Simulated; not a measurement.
# BaMn2P2: the cost of one run

Program: an electronic-structure code. Level of theory: DFT, PBE, plane waves, PAW. These are calculated values, not measurements.

### Step 1. Starting point

Symmetry: I4/mmm, No. 139, tetragonal system. Conventional cell: a = 4.037 Å, b = 4.037 Å, c = 13.061 Å, α = 90.00°, β = 90.00°, γ = 90.00°. Around Ba (site symmetry 4/mmm) lie 8 P at 3.41 Å and 8 Mn at 3.84 Å. Around Mn (site symmetry -4m2) lie 4 P at 2.46 Å. P (site symmetry 4mm) has 4 Mn at 2.46 Å and 4 Ba at 3.41 Å as nearest neighbours.

Coordinates:

```cif
data_structure
_symmetry_space_group_name_H-M 'I4/mmm'
_symmetry_Int_Tables_number 139
_cell_length_a 4.0370
_cell_length_b 4.0370
_cell_length_c 13.0610
_cell_angle_alpha 90.000
_cell_angle_beta 90.000
_cell_angle_gamma 90.000
_cell_volume 212.86
loop_
_atom_site_label
_atom_site_type_symbol
_atom_site_symmetry_multiplicity
_atom_site_Wyckoff_symbol
_atom_site_fract_x
_atom_site_fract_y
_atom_site_fract_z
_atom_site_occupancy
Ba1 Ba 2 a 0.00000 0.00000 0.00000 1
Mn1 Mn 4 d 0.00000 0.50000 0.25000 1
P1 P 4 e 0.00000 0.00000 0.35700 1
```

### Step 2. Start: parallel

File input.yaml:

```yaml
crystal:
  lattice:
    - [-2.0185, 2.0185, 6.5305]
    - [2.0185, -2.0185, 6.5305]
    - [2.0185, 2.0185, -6.5305]
  atoms:
    - { symbol: Ba, position: [0.0, 0.0, 0.0] }
    - { symbol: Mn, position: [0.75, 0.25, 0.5], spin: 4.5 }
    - { symbol: Mn, position: [0.25, 0.75, 0.5], spin: 4.5 }
    - { symbol: P, position: [0.357, 0.357, 0.0] }
    - { symbol: P, position: [0.643, 0.643, 0.0] }
  symmetry: { tolerance: 0.0003 }
hamiltonian:
  xc: pbe
  pseudopotentials: { kind: paw }
basis:
  ecutwfc: 420
magnetization:
  spin_polarized: true
scf:
  occupations: { method: fermi_dirac, width: 0.05 }
kpoints:
  mp_grid: { grid: [8, 8, 8], shift: [0, 0, 0] }
output:
  forces: true
  stress: true
  eigenvalues: true
  write_density: true
  write_potential: true
  elf: true
  volumetric_format: npy
```

Run with:

```console
dft run input.yaml --threads 2 --pin off --max-ram 5120MiB --backend cpu --events-out ev --progress --plain --runs-dir out
```

Q: Estimate wall time and peak memory on 2 threads of Intel Xeon 6975P-C (Granite Rapids), shared host.

About 49 s, with a peak of 1.3 GiB.
